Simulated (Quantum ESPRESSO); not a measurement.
# TiGa (P1) in Quantum ESPRESSO: reference runs

How does TiGa come out in PBE? The cell is run as given.

Everything below comes from runs of Quantum ESPRESSO 7.5. Logs are shortened: lines on timing, memory, paths and dates and some standing lists are left out, and cuts for length are marked.

### Step 1. Starting point

The typed cell holds 4 atoms: a = 2.785 Å, b = 2.821 Å, c = 7.867 Å, α = 90.73°, β = 90.86°, γ = 90.13°.

The cell comes from a database or a generator and needn't be the stable form of this composition.

### Step 2. Single point, PBE

The input, pw.in:

```
&CONTROL
  calculation = 'scf'
  prefix = 'pwscf'
  outdir = './tmp'
  pseudo_dir = './pseudo'
  tprnfor = .true.
  tstress = .true.
  disk_io = 'nowf'
/
&SYSTEM
  ibrav = 0
  nat = 4
  ntyp = 2
  ecutwfc = 70
  ecutrho = 560
  nbnd = 34
  occupations = 'smearing'
  smearing = 'fd'
  degauss = 0.00367493
/
&ELECTRONS
  conv_thr = 8d-10
  electron_maxstep = 120
  mixing_beta = 0.5
/
ATOMIC_SPECIES
Ti    47.8670 ti_pbe_v1.4.uspp.F.UPF
Ga    69.7230 Ga.pbe-dn-kjpaw_psl.1.0.0.UPF
CELL_PARAMETERS angstrom
   2.7850503900   -0.0032777200   -0.0209976300
  -0.0032777200    2.8207031400   -0.0177835600
  -0.0593722900   -0.0502842600    7.8666652100
ATOMIC_POSITIONS crystal
Ti     0.4965907700    0.4998623800    0.2492068600
Ti     0.4991480300    0.4939577000    0.7517531900
Ga     0.0087628400    0.0012159400    0.9998875300
Ga     0.9954983600    0.0049639800    0.4991524200
K_POINTS automatic
10 9 4 0 0 0
```

Potentials or basis: SSSP 1.3 efficiency PBE.

Started as:

```sh
> OMP_NUM_THREADS=1 pw.x -in pw.in > pw.out
```

pw.out:

```text
This program is part of the open-source Quantum ESPRESSO suite
     for quantum simulation of materials; please cite
         "P. Giannozzi et al., J. Phys.:Condens. Matter 21 395502 (2009);
         "P. Giannozzi et al., J. Phys.:Condens. Matter 29 465901 (2017);
         "P. Giannozzi et al., J. Chem. Phys. 152 154105 (2020);
     in publications or presentations arising from this work. More details at

     file Ga.pbe-dn-kjpaw_psl.1.0.0.UPF: wavefunction(s)  4S renormalized

     G-vector sticks info
     --------------------
     sticks:   dense  smooth     PW     G-vecs:    dense   smooth      PW
     Sum        1249     621    185                93313    32933    5445

     Using Slab Decomposition

     bravais-lattice index     =            0
     lattice parameter (alat)  =       5.2631  a.u.
     unit-cell volume          =     416.9988 (a.u.)^3
     number of atoms/cell      =            4
     number of atomic types    =            2
     number of electrons       =        50.00
     number of Kohn-Sham states=           34
     kinetic-energy cutoff     =      70.0000  Ry
     charge density cutoff     =     560.0000  Ry
     scf convergence threshold =      8.0E-10
     mixing beta               =       0.5000
     number of iterations used =            8  plain     mixing
     Exchange-correlation= SLA  PW   PBX  PBC
                           (   1   4   3   4   0   0   0)

     celldm(1)=   5.263136  celldm(2)=   0.000000  celldm(3)=   0.000000
     celldm(4)=   0.000000  celldm(5)=   0.000000  celldm(6)=   0.000000

     crystal axes: (cart. coord. in units of alat)
               a(1) = (   0.999971  -0.001177  -0.007539 )
               a(2) = (  -0.001177   1.012772  -0.006385 )
               a(3) = (  -0.021318  -0.018055   2.824522 )

     reciprocal axes: (cart. coord. in units 2 pi/alat)
               b(1) = (  1.000088  0.001210  0.007556 )
               b(2) = (  0.001210  0.987430  0.006321 )
               b(3) = (  0.002672  0.002235  0.354077 )

     PseudoPot. # 1 for Ti read from file:
     ti_pbe_v1.4.uspp.F.UPF
     Pseudo is Ultrasoft + core correction, Zval = 12.0
     Generated by new atomic code, or converted to UPF format
     Using radial grid of  851 points,  6 beta functions with:
                l(1) =   0
                l(2) =   0
                l(3) =   1
                l(4) =   1
                l(5) =   2
                l(6) =   2
     Q(r) pseudized with  6 coefficients,  rinner =    1.000   1.000   1.000
                                                       1.000   1.000

     PseudoPot. # 2 for Ga read from file:
     Ga.pbe-dn-kjpaw_psl.1.0.0.UPF
     Pseudo is Projector augmented-wave + core cor, Zval = 13.0
     Generated using "atomic" code by A. Dal Corso  v.5.1
     Shape of augmentation charge: PSQ
     Using radial grid of 1205 points,  6 beta functions with:
                l(1) =   0
                l(2) =   0
                l(3) =   1
                l(4) =   1
                l(5) =   2
                l(6) =   2
     Q(r) pseudized with 0 coefficients

     atomic species   valence    mass     pseudopotential
     Ti               12.00    47.86700     Ti( 1.00)
     Ga               13.00    69.72300     Ga( 1.00)

     No symmetry found

   Cartesian axes

     site n.     atom                  positions (alat units)
         1        Ti     tau(   1) = (   0.4906756   0.5011629   0.6969547  )
         2        Ti     tau(   2) = (   0.4825266   0.4861065   2.1164263  )
         3        Ga     tau(   3) = (  -0.0125540  -0.0168313   2.8241305  )
         4        Ga     tau(   4) = (   0.9848228  -0.0051562   1.4023301  )

     number of k points=   182  Fermi-Dirac smearing, width (Ry)=  0.0037

     Number of k-points >= 100: set verbosity='high' to print them.

     Dense  grid:    93313 G-vectors     FFT dimensions: (  40,  45, 120)

     Smooth grid:    32933 G-vectors     FFT dimensions: (  30,  30,  80)

     Check: negative core charge=   -0.000003

     Initial potential from superposition of free atoms

     starting charge      47.9940, renormalised to      50.0000

     negative rho (up, down):  2.626E-03 0.000E+00
     Starting wfcs are   38 randomized atomic wfcs

     Self-consistent Calculation

     iteration #  1     ecut=    70.00 Ry     beta= 0.50
     Davidson diagonalization with overlap
     ethr =  1.00E-02,  avg # of iterations =  2.6

     negative rho (up, down):  1.248E-03 0.000E+00

     total energy              =    -793.40039354 Ry
     estimated scf accuracy    <       2.86187225 Ry

     iteration #  2     ecut=    70.00 Ry     beta= 0.50
     Davidson diagonalization with overlap
     ethr =  5.72E-03,  avg # of iterations =  2.9

     negative rho (up, down):  1.804E-03 0.000E+00

     total energy              =    -794.03766570 Ry
     estimated scf accuracy    <       1.88371595 Ry

     iteration #  3     ecut=    70.00 Ry     beta= 0.50
     Davidson diagonalization with overlap
     ethr =  3.77E-03,  avg # of iterations =  2.4

     negative rho (up, down):  1.749E-03 0.000E+00

     total energy              =    -794.11780929 Ry
     estimated scf accuracy    <       2.02008838 Ry

     iteration #  4     ecut=    70.00 Ry     beta= 0.50
     Davidson diagonalization with overlap
     ethr =  3.77E-03,  avg # of iterations =  2.0

     negative rho (up, down):  1.427E-03 0.000E+00

     total energy              =    -794.19244373 Ry
     estimated scf accuracy    <       6.65795190 Ry

     iteration #  5     ecut=    70.00 Ry     beta= 0.50
     Davidson diagonalization with overlap
     ethr =  3.77E-03,  avg # of iterations =  1.1

     negative rho (up, down):  1.418E-03 0.000E+00

     total energy              =    -794.44888143 Ry
     estimated scf accuracy    <       0.01300992 Ry

     iteration #  6     ecut=    70.00 Ry     beta= 0.50
     Davidson diagonalization with overlap
     c_bands:  1 eigenvalues not converged
     c_bands:  1 eigenvalues not converged
     c_bands:  1 eigenvalues not converged
     c_bands:  1 eigenvalues not converged
     c_bands:  1 eigenvalues not converged
     c_bands:  2 eigenvalues not converged
     c_bands:  1 eigenvalues not converged
     c_bands:  1 eigenvalues not converged
     c_bands:  1 eigenvalues not converged
     c_bands:  1 eigenvalues not converged
     c_bands:  1 eigenvalues not converged
     c_bands:  2 eigenvalues not converged
     ethr =  2.60E-05,  avg # of iterations = 15.1

     negative rho (up, down):  1.420E-03 0.000E+00

     total energy              =    -794.49674770 Ry
     estimated scf accuracy    <       0.06937025 Ry

     iteration #  7     ecut=    70.00 Ry     beta= 0.50
     Davidson diagonalization with overlap
     ethr =  2.60E-05,  avg # of iterations =  1.2

     negative rho (up, down):  1.419E-03 0.000E+00

     total energy              =    -794.49761233 Ry
     estimated scf accuracy    <       0.06658420 Ry

     iteration #  8     ecut=    70.00 Ry     beta= 0.50
     Davidson diagonalization with overlap
     ethr =  2.60E-05,  avg # of iterations =  1.0

     negative rho (up, down):  1.433E-03 0.000E+00

     total energy              =    -794.48246264 Ry
     estimated scf accuracy    <       0.07114999 Ry

     iteration #  9     ecut=    70.00 Ry     beta= 0.50
     Davidson diagonalization with overlap
     ethr =  2.60E-05,  avg # of iterations =  5.0

     negative rho (up, down):  1.394E-03 0.000E+00

     total energy              =    -794.48963433 Ry
     estimated scf accuracy    <       0.05406327 Ry

     iteration # 10     ecut=    70.00 Ry     beta= 0.50
     Davidson diagonalization with overlap
     ethr =  2.60E-05,  avg # of iterations =  2.1

     negative rho (up, down):  1.350E-03 0.000E+00

     total energy              =    -794.48635699 Ry
     estimated scf accuracy    <       0.01220790 Ry

     iteration # 11     ecut=    70.00 Ry     beta= 0.50
     Davidson diagonalization with overlap
     ethr =  2.44E-05,  avg # of iterations =  5.0

     negative rho (up, down):  1.359E-03 0.000E+00

     total energy              =    -794.49037134 Ry
     estimated scf accuracy    <       0.00622238 Ry

     iteration # 12     ecut=    70.00 Ry     beta= 0.50
     Davidson diagonalization with overlap
     ethr =  1.24E-05,  avg # of iterations =  4.9

     negative rho (up, down):  1.359E-03 0.000E+00

     total energy              =    -794.49173509 Ry
     estimated scf accuracy    <       0.00145743 Ry

     iteration # 13     ecut=    70.00 Ry     beta= 0.50
     Davidson diagonalization with overlap
     ethr =  2.91E-06,  avg # of iterations =  6.0

     negative rho (up, down):  1.355E-03 0.000E+00

     total energy              =    -794.49198730 Ry
     estimated scf accuracy    <       0.00280661 Ry

     iteration # 14     ecut=    70.00 Ry     beta= 0.50
     Davidson diagonalization with overlap
     ethr =  2.91E-06,  avg # of iterations =  1.1

     negative rho (up, down):  1.354E-03 0.000E+00

     total energy              =    -794.49172995 Ry
     estimated scf accuracy    <       0.00154904 Ry

     iteration # 15     ecut=    70.00 Ry     beta= 0.50
     Davidson diagonalization with overlap
     ethr =  2.91E-06,  avg # of iterations =  1.5

     negative rho (up, down):  1.353E-03 0.000E+00

     total energy              =    -794.49166351 Ry
     estimated scf accuracy    <       0.00055099 Ry

     iteration # 16     ecut=    70.00 Ry     beta= 0.50
     Davidson diagonalization with overlap
     ethr =  1.10E-06,  avg # of iterations =  5.4

     negative rho (up, down):  1.353E-03 0.000E+00

     total energy              =    -794.49179679 Ry
     estimated scf accuracy    <       0.00000409 Ry

     iteration # 17     ecut=    70.00 Ry     beta= 0.50
     Davidson diagonalization with overlap
     c_bands:  1 eigenvalues not converged
     ethr =  8.17E-09,  avg # of iterations =  9.9
[... 24 lines left out ...]
     iteration # 20     ecut=    70.00 Ry     beta= 0.50
     Davidson diagonalization with overlap
     ethr =  2.03E-09,  avg # of iterations =  4.5

     negative rho (up, down):  1.353E-03 0.000E+00

     total energy              =    -794.49183652 Ry
     estimated scf accuracy    <       0.00000358 Ry

     iteration # 21     ecut=    70.00 Ry     beta= 0.50
     Davidson diagonalization with overlap
     ethr =  2.03E-09,  avg # of iterations =  1.0

     negative rho (up, down):  1.353E-03 0.000E+00

     total energy              =    -794.49183617 Ry
     estimated scf accuracy    <       0.00000291 Ry

     iteration # 22     ecut=    70.00 Ry     beta= 0.50
     Davidson diagonalization with overlap
     ethr =  2.03E-09,  avg # of iterations =  1.0

     negative rho (up, down):  1.353E-03 0.000E+00

     total energy              =    -794.49183587 Ry
     estimated scf accuracy    <       0.00000178 Ry

     iteration # 23     ecut=    70.00 Ry     beta= 0.50
     Davidson diagonalization with overlap
     ethr =  2.03E-09,  avg # of iterations =  2.0

     negative rho (up, down):  1.353E-03 0.000E+00

     total energy              =    -794.49183569 Ry
     estimated scf accuracy    <       0.00000071 Ry

     iteration # 24     ecut=    70.00 Ry     beta= 0.50
     Davidson diagonalization with overlap
     ethr =  1.41E-09,  avg # of iterations =  5.5

     negative rho (up, down):  1.353E-03 0.000E+00

     total energy              =    -794.49183586 Ry
     estimated scf accuracy    <       0.00000003 Ry

     iteration # 25     ecut=    70.00 Ry     beta= 0.50
     Davidson diagonalization with overlap
     c_bands:  1 eigenvalues not converged
     ethr =  5.30E-11,  avg # of iterations =  6.0

     negative rho (up, down):  1.353E-03 0.000E+00

     total energy              =    -794.49183588 Ry
     estimated scf accuracy    <          6.8E-09 Ry

     iteration # 26     ecut=    70.00 Ry     beta= 0.50
     Davidson diagonalization with overlap
     ethr =  1.36E-11,  avg # of iterations =  3.4

     negative rho (up, down):  1.353E-03 0.000E+00

     total energy              =    -794.49183589 Ry
     estimated scf accuracy    <       0.00000001 Ry

     iteration # 27     ecut=    70.00 Ry     beta= 0.50
     Davidson diagonalization with overlap
     ethr =  1.36E-11,  avg # of iterations =  1.3

     negative rho (up, down):  1.353E-03 0.000E+00

     total energy              =    -794.49183588 Ry
     estimated scf accuracy    <       0.00000002 Ry

     iteration # 28     ecut=    70.00 Ry     beta= 0.50
     Davidson diagonalization with overlap
     ethr =  1.36E-11,  avg # of iterations =  3.3

     negative rho (up, down):  1.353E-03 0.000E+00

     total energy              =    -794.49183588 Ry
     estimated scf accuracy    <          9.2E-09 Ry

     iteration # 29     ecut=    70.00 Ry     beta= 0.50
     Davidson diagonalization with overlap
     ethr =  1.36E-11,  avg # of iterations =  1.4

     negative rho (up, down):  1.353E-03 0.000E+00

     total energy              =    -794.49183588 Ry
     estimated scf accuracy    <          6.0E-09 Ry

     iteration # 30     ecut=    70.00 Ry     beta= 0.50
     Davidson diagonalization with overlap
     ethr =  1.20E-11,  avg # of iterations =  1.8

     negative rho (up, down):  1.353E-03 0.000E+00

     total energy              =    -794.49183588 Ry
     estimated scf accuracy    <          3.6E-09 Ry

     iteration # 31     ecut=    70.00 Ry     beta= 0.50
     Davidson diagonalization with overlap
     ethr =  7.14E-12,  avg # of iterations =  5.3

     negative rho (up, down):  1.353E-03 0.000E+00

     End of self-consistent calculation

     Number of k-points >= 100: set verbosity='high' to print the bands.

     the Fermi energy is    13.8517 ev

!    total energy              =    -794.49183588 Ry
     estimated scf accuracy    <          5.5E-10 Ry
     smearing contrib. (-TS)   =      -0.00167175 Ry
     internal energy E=F+TS    =    -794.49016413 Ry

     The total energy is F=E-TS. E is the sum of the following terms:
     one-electron contribution =    -233.12996984 Ry
     hartree contribution      =     157.49621816 Ry
     xc contribution           =    -112.70539156 Ry
     ewald contribution        =    -383.81296119 Ry
     one-center paw contrib.   =    -222.33805970 Ry

     convergence has been achieved in  31 iterations

     negative rho (up, down):  1.353E-03 0.000E+00

     Forces acting on atoms (cartesian axes, Ry/au):

     atom    1 type  1   force =     0.00269171    0.00141028    0.00036231
     atom    2 type  1   force =     0.00112662    0.00403967   -0.00409367
     atom    3 type  2   force =    -0.00505491   -0.00199070    0.00074294
     atom    4 type  2   force =     0.00123658   -0.00345925    0.00298843

     Total force =     0.009808     Total SCF correction =     0.000002

     Computing stress (Cartesian axis) and pressure

     negative rho (up, down):  1.353E-03 0.000E+00
          total   stress  (Ry/bohr**3)                   (kbar)     P=       23.43
   0.00019133   0.00001159   0.00011370           28.15        1.70       16.73
   0.00001159   0.00010563   0.00009737            1.70       15.54       14.32
   0.00011370   0.00009737   0.00018094           16.73       14.32       26.62

=------------------------------------------------------------------------------=
   JOB DONE.
=------------------------------------------------------------------------------=
```

It took 7.6 min on 1 thread of AMD EPYC 9R45 (Zen 5), shared host; peak memory 0.75 GiB.

Results:

```yaml
Free_energy: -10809.6121 eV
Pressure: 2.3 GPa
Largest_force: 0.151 eV/Å
Band_gap_on_the_k_mesh: none (metal or under the smearing width)
```

Forces on the atoms (eV/Å):
```
Ti   0.069  0.036  0.009
Ti   0.029  0.104 -0.105
Ga  -0.130 -0.051  0.019
Ga   0.032 -0.089  0.077
```

Stress tensor (GPa, compression positive):
```
2.81 0.17 1.67
0.17 1.55 1.43
1.67 1.43 2.66
```
